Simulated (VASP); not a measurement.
Crystal: LiHF2.

```
CELL_PARAMETERS angstrom
1.46698 0.84696 4.36669
-1.46698 0.84696 4.36669
0.00000 -1.69393 4.36669
ATOMIC_POSITIONS crystal
F 0.58670 0.58670 0.58670
F 0.41330 0.41330 0.41330
Li 0.00000 0.00000 0.00000
H 0.50000 0.50000 0.50000
```

The cell comes from a database or a generator and needn't be the stable form of this composition.

```yaml
Program: VASP 6.6.1
Task: single point
Functional: PBE
Potentials_or_basis: VASP PAW PBE potentials, release 64 (F, Li_sv, H)
Cutoff: 520 eV
k_mesh: 11 × 11 × 11
Occupations: fermi-dirac, width 0.05 eV
Spin: no spin polarisation
```

On this cell: largest force 0.118 eV/Å; band gap on the k mesh 8.44 eV, indirect (least direct gap 8.64 eV).

The same run follows on a disturbed copy (atoms moved at random, drawn with an rms of 0.05 Å):

```
CELL_PARAMETERS angstrom
1.46698 0.84696 4.36669
-1.46698 0.84696 4.36669
0.00000 -1.69393 4.36669
ATOMIC_POSITIONS crystal
F 0.55594 0.61184 0.59409
F 0.41258 0.41601 0.40779
Li 0.99592 0.99735 0.00206
H 0.50737 0.48551 0.50743
```

Question: What changes?

Answer: The energy moves by +5.8 meV/atom; largest force 0.458 eV/Å; band gap on the k mesh 8.30 eV, indirect (least direct gap 8.48 eV).

Forces in eV/Å, atoms in the order of the input:
```
F    0.328  0.009 -0.320
F    0.147 -0.073  0.329
Li  -0.115 -0.007  0.109
H   -0.359  0.072 -0.118
```

Caveats: an odd mesh through Γ misses points on the zone boundary, where band edges often lie.

Of two timed runs behind this (PBE single point; inputs of 4 atoms), the shorter needed 2 min of wall time and the longer 7.1 min, on one MPI rank of Intel Xeon Platinum 8488C (Sapphire Rapids). Launch command: `mpirun -np 1 vasp_std > vasp.out`. The hosts were shared, so the times are rough.
